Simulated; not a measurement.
Run this with the program, Python API and show what comes out.

The script, `rbsrco3f.py`:
```python
from dataclasses import dataclass

import dft as az
from ase import Atoms
from ase.neighborlist import neighbor_list
import numpy as np


@dataclass
class Settings:
    smearing: str = "Fixed"
    tolerance: float = 1e-07
    kgrid: tuple[int, ...] = (2, 2, 2)
    functional: str = "pbe"
    n_steps: int = 15
    temperature_k: int = 300


settings = Settings()

vectors = np.array([
    [5.3, 0.0, 0.0],
    [-2.65, 4.58993464, 0.0],
    [0.0, 0.0, 4.79],
])
rbsrco3f = (
    az.Lattice.of(vectors)
    .atom("Rb", (1 / 3, 2 / 3, 0.0))
    .atom("Sr", (2 / 3, 1 / 3, 0.5))
    .atom("C", (0.0, 0.0, 0.5))
    .atom("O", (0.14116667, 0.28233333, 0.5))
    .atom("O", (0.14116667, 0.85883333, 0.5))
    .atom("O", (0.71766667, 0.85883333, 0.5))
    .atom("F", (2 / 3, 1 / 3, 0.0))
)

base = (
    rbsrco3f.calculation()
    .occupations(settings.smearing)
    .pseudopotentials("paw")
    .scf(tolerance=settings.tolerance)
    .kpoints(*settings.kgrid, center="gamma")
    .functional(settings.functional)
    .md("langevin", timestep=1.0, steps=settings.n_steps, temperature=settings.temperature_k, friction=0.01, initial_velocities="maxwell_boltzmann", seed=934)
)
steps = []


def follow(event):
    if event["event"] != "md_step":
        return
    row = event["data"]
    steps.append(row)
    print(f"t = {row['time_fs']:6.1f} fs  E_pot = {row['lagrangian_ev']:.4f} eV  E_kin = {row['e_kin_ev']:.4f} eV  T = {row['temperature_k']:7.1f} K")


result = base.session().plan(threads=1).execute(on_event=follow)
summary = result.report

temperature = np.array([s["temperature_k"] for s in steps])
print(f"mean temperature of the second half {temperature[len(steps) // 2 :].mean():.1f} K")

track = np.array([s["positions_ang"] for s in steps])
names = np.array([site.symbol for site in result.lattice.sites])
for name in sorted(set(names)):
    msd = ((track[:, names == name] - track[0, names == name]) ** 2).sum(axis=2).mean(axis=1)
    print(f"mean square displacement of {name} (A^2):", np.round(msd[:: max(len(msd) // 6, 1)], 4))

with open("trajectory.xyz", "w") as handle:
    for s in steps[::5]:
        handle.write(f"{len(s['positions_ang'])}\nt = {s['time_fs']} fs\n")
        for site, xyz in zip(result.lattice.sites, s["positions_ang"]):
            handle.write("{} {:.4f} {:.4f} {:.4f}\n".format(site.symbol, *xyz))

symbols = [site.symbol for site in result.lattice.sites]
pairs = np.concatenate([neighbor_list("d", Atoms(symbols, positions=s["positions_ang"], cell=result.lattice.cell_ang, pbc=True), 4.5) for s in steps[len(steps) // 2 :]])
counts, edges = np.histogram(pairs, bins=np.arange(0.5, 4.51, 0.25))
for low, count in zip(edges, counts / (len(symbols) * len(steps[len(steps) // 2 :]))):
    print(f"{low:4.2f}-{low + 0.25:4.2f} A  {count:6.2f} neighbours an atom")
```

```console
$ python rbsrco3f.py
DeckWarning: md: disabling space-group detection — thermal motion breaks the input geometry's symmetry, so no spatial operation reduces the k-mesh or symmetrises the density; time reversal is kept, [...]
DeckWarning: basis.ecutwfc = 420 eV, auto-derived from the records' recommended cutoffs: set by Rb (normal level)
t =    0.0 fs  E_pot = -9579.9234 eV  E_kin = 0.2327 eV  T =   257.1 K
t =    1.0 fs  E_pot = -9579.9211 eV  E_kin = 0.2209 eV  T =   244.2 K
t =    2.0 fs  E_pot = -9579.9151 eV  E_kin = 0.2121 eV  T =   234.4 K
t =    3.0 fs  E_pot = -9579.9067 eV  E_kin = 0.2191 eV  T =   242.1 K
t =    4.0 fs  E_pot = -9579.8975 eV  E_kin = 0.2048 eV  T =   226.4 K
t =    5.0 fs  E_pot = -9579.8893 eV  E_kin = 0.1998 eV  T =   220.8 K
t =    6.0 fs  E_pot = -9579.8827 eV  E_kin = 0.2189 eV  T =   242.0 K
t =    7.0 fs  E_pot = -9579.8784 eV  E_kin = 0.2162 eV  T =   239.0 K
t =    8.0 fs  E_pot = -9579.8793 eV  E_kin = 0.2070 eV  T =   228.8 K
t =    9.0 fs  E_pot = -9579.8834 eV  E_kin = 0.1757 eV  T =   194.1 K
t =   10.0 fs  E_pot = -9579.8881 eV  E_kin = 0.1837 eV  T =   203.1 K
t =   11.0 fs  E_pot = -9579.8926 eV  E_kin = 0.2058 eV  T =   227.5 K
t =   12.0 fs  E_pot = -9579.8940 eV  E_kin = 0.2010 eV  T =   222.1 K
t =   13.0 fs  E_pot = -9579.8905 eV  E_kin = 0.2268 eV  T =   250.7 K
t =   14.0 fs  E_pot = -9579.8814 eV  E_kin = 0.2185 eV  T =   241.5 K
t =   15.0 fs  E_pot = -9579.8693 eV  E_kin = 0.2003 eV  T =   221.4 K
mean temperature of the second half 223.6 K
mean square displacement of C (A^2): [0.     0.     0.     0.     0.0002 0.0008 0.0021 0.0043]
mean square displacement of F (A^2): [0.     0.0003 0.0014 0.0031 0.0052 0.0071 0.0091 0.0114]
mean square displacement of O (A^2): [0.     0.0001 0.0006 0.0012 0.002  0.0029 0.0037 0.0047]
mean square displacement of Rb (A^2): [0.     0.     0.0001 0.0001 0.0002 0.0002 0.0003 0.0004]
mean square displacement of Sr (A^2): [0.     0.     0.0001 0.0002 0.0003 0.0006 0.0009 0.0013]
0.50-0.75 A    0.00 neighbours an atom
0.75-1.00 A    0.00 neighbours an atom
1.00-1.25 A    0.00 neighbours an atom
1.25-1.50 A    0.86 neighbours an atom
1.50-1.75 A    0.00 neighbours an atom
1.75-2.00 A    0.00 neighbours an atom
2.00-2.25 A    0.46 neighbours an atom
2.25-2.50 A    0.96 neighbours an atom
2.50-2.75 A    1.71 neighbours an atom
2.75-3.00 A    1.39 neighbours an atom
3.00-3.25 A    2.89 neighbours an atom
3.25-3.50 A    0.18 neighbours an atom
3.50-3.75 A    3.25 neighbours an atom
3.75-4.00 A    5.14 neighbours an atom
4.00-4.25 A    1.46 neighbours an atom
4.25-4.50 A    1.54 neighbours an atom
```
(Warnings from the package without file and line, shortened.)

File `trajectory.xyz` afterwards:
```text
7
t = 0.0 fs
Rb 0.0000 3.0600 0.0000
Sr 2.6500 1.5300 2.3950
C 0.0000 0.0000 2.3950
O 0.0000 1.2959 2.3950
O -1.5277 3.9420 2.3950
O 1.5277 3.9420 2.3950
F 2.6500 1.5300 0.0000
7
t = 5.0 fs
Rb -0.0065 3.0595 -0.0061
Sr 2.6567 1.5386 2.3918
C -0.0019 -0.0016 2.3925
O 0.0080 1.2892 2.3976
O -1.5564 3.9547 2.4196
O 1.5101 3.9498 2.4160
F 2.6500 1.4906 0.0256
7
t = 10.0 fs
Rb -0.0099 3.0564 -0.0112
Sr 2.6603 1.5518 2.3921
C -0.0234 0.0038 2.4099
O 0.0117 1.3018 2.3947
O -1.5699 3.9544 2.4490
O 1.4877 3.9551 2.4377
F 2.6475 1.4582 0.0436
7
t = 15.0 fs
Rb -0.0110 3.0554 -0.0155
Sr 2.6606 1.5668 2.3930
C -0.0554 0.0204 2.4405
O 0.0057 1.3195 2.3869
O -1.5681 3.9361 2.4796
O 1.4772 3.9619 2.4558
F 2.6467 1.4304 0.0521
```

Total energies depend on the potentials; only differences at equal settings carry meaning. A total without «per atom» is that of the cell as typed. The k-point mesh is coarse, and energy and stress weren't tested for convergence. The starting cell is as deposited in a crystallographic database; the results hold for this polymorph, which needn't be the stable one. A small cell, a coarse mesh and a very short run: it shows the set-up and gives no equilibrium averages. Run time: 20 s on 1 thread of Arm Neoverse V2, on a shared host, peak memory 0.48 GiB.

(Lines on the test bed's own set-up are left out of the output.)
